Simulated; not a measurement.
# Mo2N: single point with PBE0

The system is Mo2N.

```
Mo N
1.0
     1.44078    0.83184    5.00210
    -1.44078    0.83184    5.00210
     0.00000   -1.66367    5.00210
Mo N
2 1
Direct
  0.75711 0.75711 0.75711
  0.24289 0.24289 0.24289
  0.00000 0.00000 0.00000
```

The cell comes from a database or a generator and needn't be the stable form of this composition.

```json
{
 "Program": "unnamed code",
 "Task": "single point",
 "Functional": "PBE0",
 "Potentials or basis": "built-in PAW",
 "Cutoff": "420 eV (not typed: the program's choice for these potentials)",
 "k mesh": "8 × 8 × 8",
 "Occupations": "fermi-dirac, width 0.05 eV",
 "Spin": "no spin polarisation"
}
```

```
Pressure               : -8.1 GPa
Largest force          : 0.162 eV/Å
Band gap on the k mesh : none (metal or under the smearing width)
```

Forces in eV/Å, atoms in the order of the input:
```
Mo   0.000  0.000 -0.162
Mo   0.000  0.000  0.162
N    0.000  0.000  0.000
```

Stress tensor (GPa, compression positive):
```
-7.73  0.00  0.00
 0.00 -7.73  0.00
 0.00  0.00 -8.74
```

Levels at points of the mesh, in eV from the Fermi level:
```csv
k point,band 14,band 15,band 16,band 17,band 18,band 19,band 20,band 21
"(0.00, 0.00, 0.00)",-2.55,-2.21,-2.21,-0.90,1.24,1.24,1.51,1.51
"(0.00, 0.00, -0.50)",-4.05,-2.05,-1.80,-0.40,3.72,3.87,3.88,4.52
"(0.00, -0.50, -0.50)",-3.67,-1.62,-0.42,2.33,3.08,3.76,4.17,4.58
"(-0.50, -0.50, -0.50)",-2.96,-1.92,-1.92,-0.91,-0.91,0.59,1.90,1.90
```

Run time: 4.4 min on 1 × NVIDIA H100 80GB HBM3 with 2 threads of AMD EPYC 7R13 Processor (Zen 3) (shared host), peak memory 3.9 GiB.

Caveat: the PAW data sets come from PBE, with cores solved anew for the run's functional, which leaves a small shift of forces and pressure; the thresholds are loose for stress.
